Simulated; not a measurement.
NbRu3:

```xyz
4
Lattice="2.7751 0.0000 0.0000 -1.3875 2.4033 0.0000 0.0000 0.0000 9.0133" Properties=species:S:1:pos:R:3 pbc="T T T"
Ru    0.0000    1.6022    2.1190
Ru    0.0000    1.6022    6.8943
Ru    0.0000    0.0000    0.0000
Nb    0.0000    0.0000    4.5066
```

The cell comes from a database or a generator and needn't be the stable form of this composition.

Base run:

| Property | Result |
| --- | --- |
| Program | unnamed code |
| Functional | PBEsol |
| Potentials or basis | all-electron LAPW, scalar-relativistic |
| Cutoff | 260 eV |
| Density cutoff | 1039 eV |
| Basis error allowed | 0.002 eV/atom |
| k mesh | 11 × 11 × 3 |
| Occupations | fermi-dirac, width 0.05 eV |
| Spin | no spin polarisation |

Its results: pressure -12.3 GPa; largest force 0.281 eV/Å.

Q: The run is repeated on the same cell with these changes: functional from PBEsol to LDA. What comes out?

A: Pressure -17.3 GPa; largest force 0.348 eV/Å.

LDA binds more tightly than PBEsol, so the same cell stands under less pressure.

Not every run made on this cell is shown here.

Wall times with 4 atoms in the input: LDA band structure, 52 s; PBEsol band structure, 52 s. They ran on 2 threads of Arm Neoverse V2. The times give a sense of scale, and aren't a controlled comparison. The hosts were shared, and the program was a development build.
